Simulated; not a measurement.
# Does AlGaP2 in R3m form from AlP and GaP?

Plane-wave DFT with scalar-relativistic PAW potentials, cutoff 420 eV, Γ-centred meshes chosen by cell and gap, Gaussian smearing with energies taken to zero width. Every cell was relaxed (cell and atoms) in a run of its own, within the symmetry of its start. Functional: PBE.

The ternary relaxed to R3m, 4 atoms in the computed cell, a = 3.895 Å, c = 19.077 Å; sites (symmetry × multiplicity) Al 3m × 3, Ga 3m × 3, P 3m × 3 + 3m × 3.

Total energies hold large constants for each element; a whole number of eV per atom of each element is taken off below, which cancels in a balanced reaction.

| compound | lowest structure computed | structures tried | V (Å³/atom) | gap on mesh (eV) | E (eV per formula unit, common shift removed) |
| --- | --- | --- | --- | --- | --- |
| AlGaP2 | R3m | 2 | 20.88 | 1.62 | -0.9948 |
| AlP | F-43m | 5 | 20.88 | 1.63 | -0.4433 |
| GaP | F-43m | 5 | 20.85 | 1.58 | -0.5574 |

**Question.** Balance the reaction and work out its energy at 0 K.

**Answer.** The balance is AlP + GaP → AlGaP2. ΔE = 0.006 eV per formula unit, 1.5 meV/atom, and the volume changes by 0.1 %. That is within the noise of separate runs, so the calculation can't tell. Against the elements it is bound by 0.53 eV/atom, many times the size of this reaction energy: the binaries together are bound more strongly still, and stability is decided by the small difference. A lower form of a binary that wasn't tried would raise the value, and a lower form of the ternary would lower it.

Timing: 6 timed runs behind this took 1.9 s to 2.3 min of wall time each (median 4.8 s), on 1 to 4 threads of various Arm Neoverse and Intel Xeon processors (where recorded). Launch command of the longest: `dft run input.yaml --threads 1 --pin off --max-ram 2560MiB --backend cpu --events-out ev --progress --plain --runs-dir out`. Some hosts were shared, and the program was a development build.
